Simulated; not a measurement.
CuPd: from pressures at one cell to lattice constants

```xyz
2
Lattice="2.9880 0.0000 0.0000 0.0000 2.9880 0.0000 0.0000 0.0000 2.9880" Properties=species:S:1:pos:R:3 pbc="T T T"
Cu    0.0000    0.0000    0.0000
Pd    1.4940    1.4940    1.4940
```

The cell is COD entry 9008813, as deposited and not checked against the literature; nothing was relaxed.

Spin polarisation is left out, and whether a magnetic state lies lower isn't shown here.

All-electron LAPW, scalar-relativistic.

Settings: a Γ-centred 14×14×14 k mesh, Fermi–Dirac smearing of 0.05 eV, basis error target 0.25 meV/atom, no spin polarisation.

With PBE, a Birch–Murnaghan fit over five volumes gives V0 = 13.69 Å³/atom, B0 = 154.0 GPa and B0′ = 5.21. At the listed cell (13.34 Å³/atom) the functionals give these pressures:

```csv
functional,P (GPa)
PBE,4.34
LDA,-10.48
PBEsol,-4.60
r²SCAN,-1.40
```

Problem. Taking the stiffness at this cell, B = B0 + B0′P = 176.7 GPa, to hold for all functionals, estimate each one's zero-pressure volume for this shape.

Solution. Murnaghan's form from the cell, V0 = V (1 − B0′P/B)^(−1/B0′), gives LDA 12.67, PBEsol 13.02, r²SCAN 13.24 Å³/atom, against 13.69 for PBE; in length, LDA -2.6 %, PBEsol -1.7 %, r²SCAN -1.1 % from PBE. Each functional's own stiffness differs, by 20 to 30 % at times, and the shifts of volume are uncertain by as much.

Problem. A second LDA run at V/V(cell) = 1.04 gives -15.73 GPa. Use both LDA points to improve its estimate.

Solution. The mean modulus over that step is −ΔP/Δln V = 134 GPa. A Murnaghan curve with the same B0′ through both points has B0 = 203 GPa and V0 = 12.56 Å³/atom, which replaces the first estimate of 12.67.

Problem. A second PBEsol run at V/V(cell) = 1.04 gives -10.25 GPa. Use both PBEsol points to improve its estimate.

Solution. The mean modulus over that step is −ΔP/Δln V = 144 GPa. A Murnaghan curve with the same B0′ through both points has B0 = 183 GPa and V0 = 12.98 Å³/atom, which replaces the first estimate of 13.02.

Run times: 10 timed runs behind this (inputs of 2 atoms) took 52 to 66 s of wall time each (median 54 s), on one thread of Arm Neoverse V2 (where recorded). Launch command of the longest: `dft run input.yaml --threads 1 --pin off --max-ram 2048MiB --backend cpu --events-out ev --progress --plain --runs-dir out`. Some hosts were shared, and the program was a development build.
